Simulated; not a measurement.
**CaTiS2: convergence with smearing width**

Crystal: CaTiS2.

```
CELL_PARAMETERS angstrom
3.64514 0.00000 0.00000
-1.82257 3.15678 0.00000
0.00000 0.00000 6.54150
ATOMIC_POSITIONS crystal
Ti 0.99312 0.00131 0.00149
Ca 0.99970 0.00087 0.50453
S 0.67872 0.33838 0.22438
S 0.34286 0.66954 0.78361
```

The cell comes from a database or a generator and needn't be the stable form of this composition.

The cell isn't the ideal one: atoms moved at random, drawn with an rms of 0.05 Å.

| Quantity | Value |
| --- | --- |
| Program | unnamed code |
| Task | convergence study |
| Functional | r2SCAN |
| Potentials or basis | PseudoDojo standard (PBE files) |
| Cutoff | 1143 eV |
| Density cutoff | 4572 eV |
| k mesh | 6 × 6 × 3 |
| Occupations | methfessel-paxton, width 0.3 eV |
| Spin | no spin polarisation |

These are the settings of the first run; the series varies smearing width, with any setting tied to it.

Hardware: 2 threads of Arm Neoverse V1, with other jobs on the host.

The values tried are 0.3 eV, 0.2 eV, 0.15 eV, 0.1 eV, 0.05 eV, 0.025 eV, 0.01 eV, 0.005 eV, loosest first. From which on does the largest force stay within 0.005 eV/Å of the tightest run that finished?

From 0.1 eV on.

```
smearing width  energy less the tightest run, at zero smearing (meV/atom)  largest force (eV/Å)  gap on the mesh (eV)  SCF cycles  CPU time (s)  peak memory (GiB)
        0.3 eV                                                       0.83                 0.475                 0.000          10           100               0.92
        0.2 eV                                                      -0.07                 0.480                 0.000          10            80               0.89
       0.15 eV                                                       0.01                 0.485                 0.000          10            87               0.89
        0.1 eV                                                       0.18                 0.490                 0.000          10            91               0.89
       0.05 eV                                                       0.09                 0.495                 0.000          10            89               0.89
      0.025 eV                                                       0.00                 0.496                 0.000          10            91               0.89
       0.01 eV                                                       0.00                 0.495                 0.000          10            92               0.89
      0.005 eV                                                       0.00                 0.495                 0.073          10            97               0.89
```

Against the tightest run, the energy stays within 1 meV/atom from 0.3 eV on. Not settled before the last step: the gap on the mesh (to 0.01 eV). The tightest run that finished is the yardstick and may itself not be fully converged.

Caveat, for the tightest run too: the meta-GGA runs on potentials made for a GGA; odd divisions of the mesh miss points on the zone boundary, where band edges often lie, so the gap on the mesh can be too wide; the potentials were made for another functional, which shifts forces and pressure.
